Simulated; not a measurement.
## GaFe₃N: which magnetic state is lowest?

These are results of an electronic-structure code, DFT PBE, scalar-relativistic, plane waves, PAW, not measurements.

```
Ga Fe N
1.0
     3.72874    0.00000    0.00000
     0.00000    3.72874    0.00000
     0.00000    0.00000    3.72874
Ga Fe N
1 3 1
Direct
  0.50000 0.50000 0.50000
  0.50000 0.00000 0.00000
  0.00000 0.50000 0.00000
  0.00000 0.00000 0.50000
  0.00000 0.00000 0.00000
```

The plane-wave cutoff is 420 eV, the Γ-centred k-mesh is 10×10×10 and the occupation rule is Gaussian smearing, 0.1 eV. The list of starting moments (μB, in atom order) is 0 4 4 4 0. The check for lower electronic states after the SCF is off.

Each order was relaxed in cell and atoms. Site moments are spin moments in atom-centred spheres that scale with the neighbour distance. The states are those that the runs reached from these starts; a lower one can exist. No antiferromagnetic start is among these.

| start | ends | energy above lowest (meV/atom) | site moments (μB) | gap on mesh (eV) | volume (Å³/atom) |
| --- | --- | --- | --- | --- | --- |
| no spin | non-magnetic | 29.5 | none over 0.05 | metal | 10.30 |
| ferromagnetic | ferromagnetic | 0.00 | Ga -0.11, Fe +1.67 (×3) | metal | 10.86 |

Cost: 2 runs of about 1.9 core-minutes in all, on Arm Neoverse V2 (shared hosts).